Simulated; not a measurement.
The calculation used DFT r2SCAN, scalar-relativistic, plane waves, PAW. All cells share a 500 eV cutoff and Γ-centred k meshes spaced at most 0.3 Å⁻¹ (0.19 for metals, 2π included).

All energies are static (0 K, no zero-point motion). Only the structures computed here compete, so a lower one can exist. For metals, differences of a few meV/atom aren't resolved. No run is spin-polarised.

3 distinct structures were compared, and only named types are asked about.

(1) Which is lower for ZrB, the rock salt or the caesium chloride structure, and by how much?

## Answers

(1) The rock salt structure, by 571 meV/atom. It takes 14.8 Å³/atom against 13.9.

Run times: 6 of the runs behind this (r2SCAN cell relaxation) took 66 s to 4 min of wall time each (median 93 s), on 1 to 2 threads of Intel Xeon Platinum 8488C (Sapphire Rapids), where recorded. Some shared hosts; development build.
